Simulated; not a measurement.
## In₂Pt under strain

The calculation used DFT PBE, scalar-relativistic, plane waves, PAW. Settings: 420 eV cutoff, 8×8×6 k-mesh, Gaussian smearing of 0.10 eV, no spin polarisation.

Starting point, cell and atoms relaxed:

```
CELL_PARAMETERS angstrom
3.23839 3.23839 0.00000
-3.23839 3.23839 0.00000
0.00000 0.00000 6.47679
ATOMIC_POSITIONS crystal
In 0.00000 0.50000 0.75000
In 0.50000 0.00000 0.75000
In 0.50000 0.00000 0.25000
In 0.00000 0.50000 0.25000
Pt 0.00000 0.00000 0.00000
Pt 0.50000 0.50000 0.50000
```

Deformation: uniaxial strain along c, with the lengths of a and b and the atoms relaxed and the angles held, all within the symmetry that the strain leaves. Energies are extrapolated to zero smearing. On this cell's mesh the reference holds a stress of up to 0.16 GPa.

Spin–orbit coupling is left out, which can shift energies with elements as heavy as these.

```
strain (%)  ΔE (meV/atom) a (Å) b (Å) c (Å)
      -4.5            9.6  4.658  4.658  6.185
      -3.0            3.4  4.634  4.634  6.282
      -1.5            0.4  4.609  4.609  6.380
      +0.0            0.0  4.580  4.580  6.477
      +1.5            1.6  4.556  4.556  6.574
      +3.0            5.4  4.531  4.531  6.671
      +4.5           11.3  4.507  4.507  6.768
```

Does one stiffness describe the whole range?

No: the innermost pair of points gives (1/V) d²E/dε² = 63 GPa and a cubic fit over all points 74 GPa, so terms beyond the third order count over this range.

How does the free axis a answer a small strain?

Between the innermost points its strain is -0.38 times the applied one.

Wall-clock times with 6 atoms in the input, where recorded: PBE single point, 30 s; PBE cell relaxation (6 runs), 47 to 56 s each. They ran on one thread (processor not recorded). This isn't a like-for-like benchmark. The program was a development build.
